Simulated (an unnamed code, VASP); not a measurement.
## One calculation of Al6Ru, two programs

```
CELL_PARAMETERS angstrom
3.76123 -3.29634 0.00000
3.76123 3.29634 0.00000
0.00000 0.00000 8.96910
ATOMIC_POSITIONS crystal
Al 0.31928 0.31928 0.00000
Al 0.68072 0.68072 0.50000
Al 0.68072 0.68072 0.00000
Al 0.31928 0.31928 0.50000
Al 0.85795 0.14205 0.09902
Al 0.14205 0.85795 0.59902
Al 0.85795 0.14205 0.40098
Al 0.14205 0.85795 0.90098
Al 0.02199 0.61893 0.25000
Al 0.97801 0.38107 0.75000
Al 0.38107 0.97801 0.25000
Al 0.61893 0.02199 0.75000
Ru 0.53588 0.46412 0.25000
Ru 0.46412 0.53588 0.75000
```

The cell comes from a database or a generator and needn't be the stable form of this composition.

Alike in both runs: functional PBE; k mesh 4 × 4 × 2; occupations gaussian, width 0.1 eV; no spin polarisation.

The unnamed code relaxed the structure, and its values are those at the end. VASP's run is a single point on that final structure, the one shown.

```csv
,VASP,unnamed code
version,VASP 6.6.1,unnamed code
potentials or method,"VASP PAW PBE potentials, release 64 (Al, Ru_pv)","scalar-relativistic, plane waves, PAW"
plane-wave cutoff (eV),520,420
valence electrons in the cell,64,68
```

```csv
,VASP,unnamed code,unnamed code less VASP
gap on the k mesh at the Fermi level (eV),none,none,-
pressure (GPa),-0.1,0.0,+0.05
rms of the force components (eV/Å),0.004,0.004,-0.0001
```

A gap of «none» marks a metal or a gap that the smearing closes. The two sets of potentials don't hold the same shells in valence.
